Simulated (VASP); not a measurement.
Runs of VASP 6.6.1 on ErAs. The structure is cubic, space group Fm-3m (No. 225). The conventional cell has a = 5.732 Å, b = 5.732 Å, c = 5.732 Å, α = 90.00°, β = 90.00°, γ = 90.00°. Around Er (site symmetry m-3m) lie 6 As at 2.87 Å. As (site symmetry m-3m) has 6 Er at 2.87 Å as nearest neighbours. 

| task | level | potentials or basis | spin | fixed moment (μB) | cell | k mesh | cutoff (eV) | smearing | gap on the mesh (eV) | pressure (GPa) | moment (μB) |
| --- | --- | --- | --- | --- | --- | --- | --- | --- | --- | --- | --- |
| single point | PBE | VASP PAW PBE potentials, release 64 (Er_3, As_d), 4f in core | collinear, ferromagnetic start | - | as given | 8 × 8 × 8 | 600 | gaussian 0.05 eV | none | 1.3 | 0.00 |
| band structure | BLYP+D3(BJ) | VASP PAW PBE potentials, release 64 (Er_3, As), 4f in core | collinear, ferromagnetic start | 2 | as given | 8 × 8 × 8 | 520 | gaussian 0.1 eV | - | 2.4 | 2.00 |
| electric field gradients | PBEsol | VASP PAW PBE potentials, release 64 (Er_3, As), 4f in core | non-collinear, ferromagnetic start, SOC | - | cell strained at random at fixed volume | 6 × 6 × 6 | 520 | tetrahedron | - | -1.5 | 0.00 |
| single point | LDA | VASP PAW PBE potentials, release 64 (Er_3, As_d), 4f in core | collinear, ferromagnetic start | - | as given | 8 × 8 × 8 | 600 | gaussian 0.05 eV | none | (a) | 0.00 |

**Question.** Estimate the missing entries.

**Answer.** (a) -4.6.

Caveats: the magnetic or orbital state may not be the lowest; the 4f electrons are frozen in the core as for a trivalent ion, so they carry no moment and show no levels; spin-orbit coupling is left out, which moves the levels of the heavy elements (some runs); the PAW data sets were made with another functional, which shifts forces and pressure a little (some runs); ASE's xc='lda' writes no GGA tag, so the PBE potentials set the functional and the run is PBE (some runs); the total moment is fixed, so each spin has its own Fermi level (some runs).

A k mesh can miss the band edges, and rows without SOC leave out spin-orbit coupling on As, Er.

A gap of «none» marks a metal or a gap under the smearing width.

The runs don't all hold the same shells in valence.

Runs at the PBE level aren't shown here.

Time and hardware: 4 timed runs behind this (inputs of 2 atoms) needed 42 s to 7.5 min of wall time each, on one MPI rank of Intel Xeon 6975P-C (Granite Rapids). For example: LDA single point (2 runs), 42 to 44 s each; BLYP+D3(BJ) band structure, 65 s. Launch command of the longest: `mpirun -np 1 vasp_ncl > vasp.out`. This isn't a like-for-like benchmark. The hosts were shared with other jobs.
